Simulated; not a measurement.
**Cr: competing structures**

All numbers below come from DFT PBE, scalar-relativistic, plane waves, PAW. All cells share a 420 eV cutoff and Γ-centred k meshes spaced at most 0.3 Å⁻¹ (0.19 for metals, 2π included).

These are static lattice energies at zero pressure. Larger cells and other orderings weren't all tried, so the list isn't exhaustive. For metals, differences of a few meV/atom aren't resolved. Magnetic atoms first started from parallel or listed moments, and other orders weren't tried. A dash marks a run without spin. The functional can misorder magnetic and non-magnetic phases.

```tsv
#	started from	space group	atoms	V (Å³/atom)	ΔE (meV/atom)	gap on mesh (eV)	net m per atom / largest site m (μB)
1	database cell	Im-3m (No. 229)	2	11.8	0	0.00	0.00 / 1.01
2	database cell	Im-3m (No. 229)	1	11.5	12	0.00	-
3	beta-tungsten (A15) type	Pm-3n (No. 223)	8	11.7	79	0.00	-
4	sites of a reported Ga cell, changed	Fddd (No. 70)	2	11.8	208	0.00	-
5	sites of a reported O cell, changed	Cmme (No. 67)	4	11.8	258	0.00	-
6	indium (bct) type	I4/mmm (No. 139)	1	11.8	279	0.00	-
7	database cell	Cmcm (No. 63)	2	11.8	334	0.00	-
8	alpha-mercury type	R-3m (No. 166)	1	11.9	355	0.00	-
9	omega type	P6/mmm (No. 191)	3	11.8	363	0.00	-
10	dhcp type	P6_3/mmc (No. 194)	4	11.9	408	0.00	-
11	database cell	Fm-3m (No. 225)	1	11.9	408	0.00	-
12	samarium (9R) type	R-3m (No. 166)	3	11.9	412	0.00	-
13	database cell	P6_3/mmc (No. 194)	2	11.9	420	0.00	-
14	black phosphorus type, changed	Fmmm (No. 69)	2	12.1	497	0.00	-
15	lonsdaleite type, changed	P6_3/mmc (No. 194)	4	12.2	674	0.00	-
16	beta-tin type	I4_1/amd (No. 141)	2	12.3	750	0.00	-
17	a random cell	Cmmm (No. 65)	1	12.3	755	0.00	-
18	sites of a reported Ba cell, changed	Cmmm (No. 65)	1	12.3	758	0.00	-
19	simple hexagonal type	P6/mmm (No. 191)	1	12.3	769	0.00	-
20	simple cubic type	Pm-3m (No. 221)	1	12.8	1043	0.00	-
21	alpha-boron type, changed	R-3m (No. 166)	12	13.9	1056	0.00	-
22	graphite type, changed	P6_3/mmc (No. 194)	4	13.8	1068	0.00	-
23	a random cell	P6/mmm (No. 191)	2	15.0	1313	0.00	-
24	diamond type	Fd-3m (No. 227)	2	16.5	2180	0.00	-
```

The lowest structure: Space group Im-3m (No. 229), cubic, a = 2.866 Å. Around Cr lie 8 Cr at 2.48 Å and 6 Cr at 2.87 Å.

Space group Im-3m (No. 229). a = 2.866 Å, b = 2.866 Å, c = 2.866 Å, α = 90.00°, β = 90.00°, γ = 90.00°
```
atom  site  symmetry       x       y       z
  Cr    2a      m-3m  0.0000  0.0000  0.0000
```

The second: Space group Im-3m (No. 229), cubic, a = 2.848 Å. Around Cr lie 8 Cr at 2.47 Å and 6 Cr at 2.85 Å.

Time and hardware: 36 of the runs behind this (PBE cell relaxation) needed 2.4 s to 12 min of wall time each (median 28 s), on 1 to 4 threads of various Arm Neoverse and Intel Xeon processors (where recorded). Some hosts were shared with other jobs. The program was a development build.
